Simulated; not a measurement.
**I: a single-point run**

The task is a single-point run on I.

Program: an electronic-structure code. Level of theory: Kohn-Sham DFT, with the functional, basis and potentials that each input names (as first typed). These are calculated values, not measurements.

## 1. The starting structure

Symmetry: I4/mmm, No. 139, tetragonal system. Conventional cell: a = 3.235 Å, b = 3.235 Å, c = 8.530 Å, α = 90.00°, β = 90.00°, γ = 90.00°. I (site symmetry 4/mmm) is surrounded by 4 I at 3.23 Å.

As a file:

```
I
1.0
    -1.61746    1.61746    4.26481
     1.61746   -1.61746    4.26481
     1.61746    1.61746   -4.26481
I
1
Direct
  0.00000 0.00000 0.00000
```

## 2. Running it

The input, input.yaml:

```yaml
crystal:
  lattice:
    - [-1.617456, 1.617456, 4.264808]
    - [1.617456, -1.617456, 4.264808]
    - [1.617456, 1.617456, -4.264808]
  atoms:
    - { symbol: I, position: [0.0, 0.0, 0.0] }
kpoints:
  mp_grid: { grid: [18, 18, 18] }
  band_path:
    path:
      - [0.0, 0.0, 0.0]
      - [0.0, 0.0, 0.5]
      - [0.25, 0.25, 0.25]
      - [0.0, 0.5, 0.0]
      - [0.0, 0.0, 0.0]
      - [0.5, 0.5, -0.5]
      - [0.2859588663, 0.7140411337, -0.2859588663]
      - [-0.2859588663, 0.2859588663, 0.2859588663]
      - [0.0, 0.0, 0.0]
    npoints: 5
scf:
  occupations: { method: fermi_dirac, width: 0.08 }
  max_iter: 75
hamiltonian:
  xc: pbe
  pseudopotentials: { kind: paw }
  hubbard: { sites: [{ species: I, l: p, u_eff: 20.0 }] }
output:
  forces: true
  stress: true
  eigenvalues: true
  efg: { contact_densities: true }
```

Command:

```sh
dft run input.yaml --threads 1 --pin off --max-ram 2048MiB --backend cpu --events-out ev --progress --plain --runs-dir out
```

Q: Will this input give a usable result? If not, why, and what should change?

This run ends as converged, with warnings (filled band counts differ across k points, gradients without spin orbit). That alone doesn't make the input a sound one.

The suspect setting: hamiltonian.hubbard.sites is [{species: I, l: p, u_eff: 20.0}]. The U is far outside the few eV that correlated shells need; it reshapes the shell's occupations.

To check: delete hamiltonian.hubbard.sites.

Timing: of two timed runs behind this, the shorter took 16 s of wall time and the longer 19 s, on one thread of Arm Neoverse V2. The hosts were shared, so the times are rough. The program was a development build.
